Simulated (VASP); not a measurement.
# Al2O3 (R-3) in VASP: notebook, part 2 of 2

VASP 6.6.1. The steps go on from the part before.

## Step 3: Electric field gradients, PBE

INCAR reads:

```
ALGO     = Normal         # electronic algorithm
EDIFF    = 1E-8           # SCF threshold, eV
ENCUT    = 520            # plane-wave cutoff, eV
GGA      = PE             # functional
ISIF     = 2              # what is computed and relaxed
ISMEAR   = 0              # smearing method
LASPH    = True           # aspherical terms in the spheres
LCHARG   = False          # write CHGCAR
LEFG     = True         
LREAL    = False          # projectors in reciprocal space
LWAVE    = False          # write WAVECAR
NELM     = 80             # most SCF steps
PREC     = Accurate       # precision mode
SIGMA    = 0.02           # smearing width, eV
```

KPOINTS reads:

```
k-points
0
Gamma
  5 5 5
```

POSCAR reads:

```
Al2O3
1.0
    2.3988000139      1.3849478338      4.4627087000
   -2.3988000139      1.3849478338      4.4627087000
    0.0000000000     -2.7698956675      4.4627087000
Al O
4 6
Direct
    0.6931981500      0.6931981500      0.6931981500
    0.3068018500      0.3068018500      0.3068018500
    0.5000000000      0.5000000000      0.5000000000
    0.0000000000      0.0000000000      0.0000000000
    0.1079725200      0.3960377100      0.7203614700
    0.2796385300      0.8920274800      0.6039622900
    0.6039622900      0.2796385300      0.8920274800
    0.3960377100      0.7203614700      0.1079725200
    0.7203614700      0.1079725200      0.3960377100
    0.8920274800      0.6039622900      0.2796385300
```

Potentials or basis: VASP PAW PBE potentials, release 64 (Al, O).

On the command line:

```
$ cat potpaw_PBE.64/Al/POTCAR potpaw_PBE.64/O/POTCAR > POTCAR
$ mpirun -np 1 vasp_std > vasp.out
```

OUTCAR:

```text
EDIFF = 1E-8
   ENCUT = 520
   GGA = PE
   ISIF = 2
   ISMEAR = 0
   LASPH = True
   LREAL = False
   NELM = 80
   PREC = Accurate

 ion  position               nearest neighbor table
   1  0.693  0.693  0.693-   5 1.83   8 1.83   9 1.83  10 2.00   6 2.00   7 2.00   3 2.59   4 2.79
                             4 2.79   4 2.79   2 2.86   2 2.86   2 2.86   3 3.35   3 3.35   3 3.35
   2  0.307  0.307  0.307-  10 1.83   7 1.83   6 1.83   5 2.00   9 2.00   8 2.00   3 2.59   4 2.79
                             4 2.79   4 2.79   1 2.86   1 2.86   1 2.86   3 3.35   3 3.35   3 3.35
   3  0.500  0.500  0.500-   7 1.92   8 1.92   6 1.92   9 1.92   5 1.92  10 1.92   1 2.59   2 2.59
                             2 3.35   1 3.35   2 3.35   2 3.35   1 3.35   1 3.35
   4  0.000  0.000  0.000-   7 1.91   8 1.91   6 1.91   9 1.91   5 1.91  10 1.91   1 2.79   1 2.79
                             2 2.79   2 2.79   1 2.79   2 2.79
   5  0.108  0.396  0.720-   1 1.83   4 1.91   3 1.92   2 2.00
   6  0.280  0.892  0.604-   2 1.83   4 1.91   3 1.92   1 2.00
   7  0.604  0.280  0.892-   2 1.83   4 1.91   3 1.92   1 2.00
   8  0.396  0.720  0.108-   1 1.83   4 1.91   3 1.92   2 2.00
   9  0.720  0.108  0.396-   1 1.83   4 1.91   3 1.92   2 2.00
  10  0.892  0.604  0.280-   2 1.83   4 1.91   3 1.92   1 2.00

  LATTYP: Found a trigonal (rhomboedric) cell.
 ALAT       =     5.2524366679
 COS(alpha) =     0.5828459811

  Lattice vectors:

 A1 = (   2.3988000139,   1.3849478338,   4.4627087000)
 A2 = (  -2.3988000139,   1.3849478338,   4.4627087000)
 A3 = (   0.0000000000,  -2.7698956675,   4.4627087000)

Analysis of symmetry for initial positions (statically):
=====================================================================
 Subroutine PRICEL returns:
 Original cell was already a primitive cell.

 Routine SETGRP: Setting up the symmetry group for a
 trigonal (rhombohedral) supercell.

 Subroutine GETGRP returns: Found  6 space group operations
 (whereof  6 operations were pure point group operations)
 out of a pool of 12 trial point group operations.

The static configuration has the point symmetry S_6 .

Analysis of symmetry for dynamics (positions and initial velocities):
=====================================================================
 Subroutine PRICEL returns:
 Original cell was already a primitive cell.

 Routine SETGRP: Setting up the symmetry group for a
 trigonal (rhombohedral) supercell.

 Subroutine GETGRP returns: Found  6 space group operations
 (whereof  6 operations were pure point group operations)
 out of a pool of 12 trial point group operations.

The dynamic configuration has the point symmetry S_6 .

 Subroutine INISYM returns: Found  6 space group operations
 (whereof  6 operations are pure point group operations),
 and found     1 'primitive' translations

----------------------------------------------------------------------------------------

                                     Primitive cell

  volume of cell :      88.9564

  direct lattice vectors                    reciprocal lattice vectors
     2.398800014  1.384947834  4.462708700     0.208437551  0.120341476  0.074693052
[... 148 lines left out ...]

 E-fermi :   5.6175     XC(G=0): -11.3388

 val. band max:        5.4424672780   @ k =   0.2000   0.2000   0.2000
 cond. band min:      11.5120168304   @ k =   0.0000   0.0000   0.0000
 fundamental gap:      6.0695495525
 Fermi energy:         5.6174754646

 k-point     1 :       0.0000    0.0000    0.0000
  band No.  band energies     occupation
      1     -13.7855      2.00000
      2     -11.3920      2.00000
      3     -11.0501      2.00000
      4     -11.0501      2.00000
      5     -11.0364      2.00000
      6     -11.0364      2.00000
[... 748 lines left out ...]
     29      16.9020      0.00000
     30      17.3944      0.00000

------------------------ aborting loop because EDIFF is reached ----------------------------------------

  FORCE on cell =-STRESS in cart. coord.  units (eV):
  Direction    XX          YY          ZZ          XY          YZ          ZX
  --------------------------------------------------------------------------------------
  -------------------------------------------------------------------------------------
  Total        4.4834112      4.4834112      4.2877120     -0.0000000      0.0000000      0.0000000
  in kB       80.7498837     80.7498837     77.2251815     -0.0000002      0.0000000      0.0000000
  external PRESSURE =      79.5749829 kB  Pullay stress =       0.0000000 kB

 VOLUME and BASIS-vectors are now :
 -----------------------------------------------------------------------------
  energy-cutoff  :      520.00
  volume of cell :       88.96
      direct lattice vectors                 reciprocal lattice vectors
     2.398800014  1.384947834  4.462708700     0.208437551  0.120341476  0.074693052
    -2.398800014  1.384947834  4.462708700    -0.208437551  0.120341476  0.074693052
     0.000000000 -2.769895668  4.462708700     0.000000000 -0.240682952  0.074693052

 POSITION                                       TOTAL-FORCE (eV/Angst)
 -----------------------------------------------------------------------------------
      0.00000      0.00000      9.28062         0.000000      0.000000      0.066613
      0.00000      0.00000      4.10750         0.000000     -0.000000     -0.066613
      0.00000      0.00000      6.69406         0.000000     -0.000000     -0.000000
      0.00000      0.00000      0.00000         0.000000      0.000000     -0.000000
     -0.69101     -1.29730      5.46401         0.026080     -0.086432      0.228860
     -1.46900     -0.05022      7.92411        -0.061812     -0.065802     -0.228860
      0.77799     -1.24708      7.92411         0.087892     -0.020630     -0.228860
     -0.77799      1.24708      5.46401        -0.087892      0.020630      0.228860
      1.46900      0.05022      5.46401         0.061812      0.065802      0.228860
      0.69101      1.29730      7.92411        -0.026080      0.086432     -0.228860
 -----------------------------------------------------------------------------------
    total drift:                               -0.000000      0.000000     -0.000000

  FREE ENERGIE OF THE ION-ELECTRON SYSTEM (eV)
  ---------------------------------------------------
  free  energy   TOTEN  =       -74.0769073855 eV

  energy  without entropy=      -74.0769073855  energy(sigma->0) =      -74.07690739

 Electric field gradients (V/A^2)
---------------------------------------------------------------------
 ion       V_xx      V_yy      V_zz      V_xy      V_xz      V_yz
---------------------------------------------------------------------
   1     -10.560   -10.560    21.120     0.000     0.000    -0.000
   2     -10.560   -10.560    21.120     0.000     0.000    -0.000
   3       6.741     6.741   -13.483    -0.000    -0.000    -0.000
   4      -4.442    -4.442     8.884     0.000     0.000    -0.000
   5       4.575     3.345    -7.920    10.217    -0.295    23.501
   6      12.500    -4.580    -7.920    -5.641   -20.205   -12.006
   7      -5.195    13.115    -7.920    -4.576    20.500   -11.495
   8      -5.195    13.115    -7.920    -4.576    20.500   -11.495
   9      12.500    -4.580    -7.920    -5.641   -20.205   -12.006
  10       4.575     3.345    -7.920    10.217    -0.295    23.501
---------------------------------------------------------------------

 Electric field gradients after diagonalization (V/A^2)
 (convention: |V_zz| > |V_xx| > |V_yy|)
----------------------------------------------------------------------
 ion       V_xx      V_yy      V_zz     asymmetry (V_yy - V_xx)/ V_zz
----------------------------------------------------------------------
   1     -10.560   -10.560    21.120       0.000
   2     -10.560   -10.560    21.120       0.000
   3       6.741     6.741   -13.483       0.000
   4      -4.442    -4.442     8.884       0.000
   5      25.014     2.820   -27.834       0.797
   6      25.014     2.820   -27.834       0.797
   7      25.014     2.820   -27.834       0.797
   8      25.014     2.820   -27.834       0.797
   9      25.014     2.820   -27.834       0.797
  10      25.014     2.820   -27.834       0.797
----------------------------------------------------------------------

           NMR quadrupolar parameters

 Cq : quadrupolar parameter    Cq=e*Q*V_zz/h
 eta: asymmetry parameters     (V_yy - V_xx)/ V_zz
 Q  : nuclear electric quadrupole moment in mb (millibarn)
----------------------------------------------------------------------
 ion       Cq(MHz)       eta       Q (mb)
----------------------------------------------------------------------
   1       0.051       0.000       1.000
   2       0.051       0.000       1.000
   3      -0.033       0.000       1.000
   4       0.021       0.000       1.000
   5      -0.067       0.797       1.000
   6      -0.067       0.797       1.000
   7      -0.067       0.797       1.000
   8      -0.067       0.797       1.000
   9      -0.067       0.797       1.000
  10      -0.067       0.797       1.000
----------------------------------------------------------------------
```

It took 97 s on 1 thread of Intel Xeon Platinum 8259CL at 2.50GHz (Skylake/Cascade Lake), shared host; peak memory 0.24 GiB.

Results:

```yaml
Free_energy: -74.0769 eV
Pressure: 8.0 GPa
Largest_force: 0.246 eV/Å
Band_gap_on_the_k_mesh: 6.07 eV, indirect (least direct gap 6.09 eV)
```

Forces on the atoms (eV/Å):
```
Al   0.000  0.000  0.067
Al   0.000  0.000 -0.067
Al   0.000  0.000  0.000
Al   0.000  0.000  0.000
O    0.026 -0.086  0.229
O   -0.062 -0.066 -0.229
O    0.088 -0.021 -0.229
O   -0.088  0.021  0.229
O    0.062  0.066  0.229
O   -0.026  0.086 -0.229
```

Stress tensor (GPa, compression positive):
```
8.07 0.00 0.00
0.00 8.07 0.00
0.00 0.00 7.72
```

Electric field gradients, principal values (V/Å²):
```tsv
atom	Vxx	Vyy	Vzz
1 Al	-10.560	-10.560	21.120
2 Al	-10.560	-10.560	21.120
3 Al	6.741	6.741	-13.483
4 Al	-4.442	-4.442	8.884
5 O	2.820	25.014	-27.834
6 O	2.820	25.014	-27.834
7 O	2.820	25.014	-27.834
8 O	2.820	25.014	-27.834
9 O	2.820	25.014	-27.834
10 O	2.820	25.014	-27.834
```

Caveat: an odd mesh through Γ misses points on the zone boundary, where band edges often lie.

## Step 4: Core levels, PBE

INCAR reads:

```
ALGO = Fast ; EDIFF = 1E-6
ENCUT = 520 ; GGA = PE
ICORELEVEL = 1 ; ISIF = 2
ISMEAR = 0 ; LASPH = T
LCHARG = F ; LREAL = F
LWAVE = F ; NELM = 80
PREC = Accurate ; SIGMA = 0.02
```

KPOINTS is that of step 3.

POSCAR is that of step 3.

Potentials or basis: VASP PAW PBE potentials, release 64 (Al, O).

On the command line:

```
$ cat potpaw_PBE.64/Al/POTCAR potpaw_PBE.64/O/POTCAR > POTCAR
$ mpirun -np 1 vasp_std > vasp.out
```

OUTCAR:

```text
EDIFF = 1E-6
   ENCUT = 520
   GGA = PE
   ISIF = 2
   ISMEAR = 0
   LASPH = T
   LREAL = F
   NELM = 80
   PREC = Accurate

 ion  position               nearest neighbor table
   1  0.693  0.693  0.693-   5 1.83   8 1.83   9 1.83  10 2.00   6 2.00   7 2.00   3 2.59   4 2.79
                             4 2.79   4 2.79   2 2.86   2 2.86   2 2.86   3 3.35   3 3.35   3 3.35
   2  0.307  0.307  0.307-  10 1.83   7 1.83   6 1.83   5 2.00   9 2.00   8 2.00   3 2.59   4 2.79
                             4 2.79   4 2.79   1 2.86   1 2.86   1 2.86   3 3.35   3 3.35   3 3.35
   3  0.500  0.500  0.500-   7 1.92   8 1.92   6 1.92   9 1.92   5 1.92  10 1.92   1 2.59   2 2.59
                             2 3.35   1 3.35   2 3.35   2 3.35   1 3.35   1 3.35
   4  0.000  0.000  0.000-   7 1.91   8 1.91   6 1.91   9 1.91   5 1.91  10 1.91   1 2.79   1 2.79
                             2 2.79   2 2.79   1 2.79   2 2.79
   5  0.108  0.396  0.720-   1 1.83   4 1.91   3 1.92   2 2.00
   6  0.280  0.892  0.604-   2 1.83   4 1.91   3 1.92   1 2.00
   7  0.604  0.280  0.892-   2 1.83   4 1.91   3 1.92   1 2.00
   8  0.396  0.720  0.108-   1 1.83   4 1.91   3 1.92   2 2.00
   9  0.720  0.108  0.396-   1 1.83   4 1.91   3 1.92   2 2.00
  10  0.892  0.604  0.280-   2 1.83   4 1.91   3 1.92   1 2.00

  LATTYP: Found a trigonal (rhomboedric) cell.
[... 498 lines left out ...]
     15       3.2541      2.00000

------------------------ aborting loop because EDIFF is reached ----------------------------------------

  FORCE on cell =-STRESS in cart. coord.  units (eV):
  Direction    XX          YY          ZZ          XY          YZ          ZX
  --------------------------------------------------------------------------------------
  -------------------------------------------------------------------------------------
  Total        4.4827298      4.4827298      4.2887215     -0.0000000      0.0000000      0.0000000
  in kB       80.7376107     80.7376108     77.2433639     -0.0000002      0.0000000      0.0000000
  external PRESSURE =      79.5728618 kB  Pullay stress =       0.0000000 kB

 VOLUME and BASIS-vectors are now :
 -----------------------------------------------------------------------------
  energy-cutoff  :      520.00
  volume of cell :       88.96
      direct lattice vectors                 reciprocal lattice vectors
     2.398800014  1.384947834  4.462708700     0.208437551  0.120341476  0.074693052
    -2.398800014  1.384947834  4.462708700    -0.208437551  0.120341476  0.074693052
     0.000000000 -2.769895668  4.462708700     0.000000000 -0.240682952  0.074693052

 POSITION                                       TOTAL-FORCE (eV/Angst)
 -----------------------------------------------------------------------------------
      0.00000      0.00000      9.28062         0.000000      0.000000      0.066603
      0.00000      0.00000      4.10750         0.000000     -0.000000     -0.066603
      0.00000      0.00000      6.69406         0.000000     -0.000000     -0.000000
      0.00000      0.00000      0.00000         0.000000     -0.000000     -0.000000
     -0.69101     -1.29730      5.46401         0.026072     -0.086452      0.228786
     -1.46900     -0.05022      7.92411        -0.061834     -0.065805     -0.228786
      0.77799     -1.24708      7.92411         0.087906     -0.020647     -0.228786
     -0.77799      1.24708      5.46401        -0.087906      0.020647      0.228786
      1.46900      0.05022      5.46401         0.061834      0.065805      0.228786
      0.69101      1.29730      7.92411        -0.026072      0.086452     -0.228786
 -----------------------------------------------------------------------------------
    total drift:                               -0.000000      0.000000     -0.000000

  FREE ENERGIE OF THE ION-ELECTRON SYSTEM (eV)
  ---------------------------------------------------
  free  energy   TOTEN  =       -74.0769071185 eV

  energy  without entropy=      -74.0769071185  energy(sigma->0) =      -74.07690712
```

It took 96 s on 1 thread of Intel Xeon Platinum 8259CL at 2.50GHz (Skylake/Cascade Lake), shared host; peak memory 0.25 GiB.

What came out:

```
Free energy            : -74.0769 eV
Pressure               : 8.0 GPa
Largest force          : 0.246 eV/Å
Band gap on the k mesh : 6.07 eV, indirect (least direct gap 6.09 eV)
```

Forces on the atoms (eV/Å):
```
Al   0.000  0.000  0.067
Al   0.000  0.000 -0.067
Al   0.000  0.000  0.000
Al   0.000  0.000  0.000
O    0.026 -0.086  0.229
O   -0.062 -0.066 -0.229
O    0.088 -0.021 -0.229
O   -0.088  0.021  0.229
O    0.062  0.066  0.229
O   -0.026  0.086 -0.229
```

Core levels (eV, on the scale of the bands):
| atom | levels |
| --- | --- |
| 1 Al | 1s -1497.8, 2s -95.0, 2p -56.4 |
| 2 Al | 1s -1497.8, 2s -95.0, 2p -56.4 |
| 3 Al | 1s -1498.3, 2s -95.2, 2p -56.6 |
| 4 Al | 1s -1498.0, 2s -95.0, 2p -56.5 |
| 5 O | 1s -497.8 |
| 6 O | 1s -497.8 |

Caveat: an odd mesh through Γ misses points on the zone boundary, where band edges often lie.

## Step 5: Overview

| task | k mesh for the DOS | occupations for the DOS | further INCAR settings | gap on the mesh (eV) | pressure (GPa) | largest force (eV/Å) |
| --- | --- | --- | --- | --- | --- | --- |
| density of states | 8 × 8 × 8 | tetrahedron | ALGO = Fast; EDIFF = 1e-07; NBANDS = 35 | - | - | - |
| electric field gradients | - | - | ALGO = Normal; EDIFF = 1e-08 | 6.07 | 8.0 | 0.25 |
| core levels | - | - | ALGO = Fast; EDIFF = 1e-06 | 6.07 | 8.0 | 0.25 |

Alike in all rows: level PBE; potentials or basis VASP PAW PBE potentials, release 64 (Al, O); no spin polarisation; cell as given; k mesh 5 × 5 × 5; cutoff (eV) 520; smearing gaussian 0.02 eV.

Caveats: an odd mesh through Γ misses points on the zone boundary, where band edges often lie (some runs).

Absolute energies hang on the potentials; compare differences alone.
